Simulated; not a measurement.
**Relativistic treatment of YAu**

```
CELL_PARAMETERS angstrom
3.55900 0.00000 0.00000
0.00000 3.55900 0.00000
0.00000 0.00000 3.55900
ATOMIC_POSITIONS crystal
Y 0.50000 0.50000 0.50000
Au 0.00000 0.00000 0.00000
```

Atoms are numbered in the order listed.

The cell is COD entry 1510318, as deposited and not checked against the literature; nothing was relaxed.

One fixed cell is solved with PBE by LAPW (all electrons) under different relativistic treatments. Pressure is positive in compression.

The runs use a Γ-centred 10×10×10 k mesh, Fermi–Dirac smearing of 0.05 eV, basis error target 1 meV/atom, no spin polarisation.

```json
{"setting": "scalar-relativistic", "P (GPa)": "3.81"}
{"setting": "non-relativistic", "P (GPa)": "?"}
{"setting": "with spin–orbit coupling", "P (GPa)": "?"}
{"setting": "scalar-relativistic, point nuclei", "P (GPa)": "3.79"}
{"setting": "scalar-relativistic, inner shells corrected to Dirac", "P (GPa)": "3.84"}
```

Problem. Give the missing entry: row "non-relativistic", column "P (GPa)".

Solution. 14.13.

Problem. Fill in "P (GPa)" for the row "with spin–orbit coupling".

Solution. 3.14.

Timing: 5 timed runs behind this (inputs of 2 atoms) took 24 s to 4.6 min of wall time each (median 26 s), on one thread of Arm Neoverse V1 (where recorded). Launch command: `dft run input.yaml --threads 1 --pin off --max-ram 2048MiB --backend cpu --events-out ev --progress --plain --runs-dir out`. Some hosts were shared with other jobs. The program was a development build.
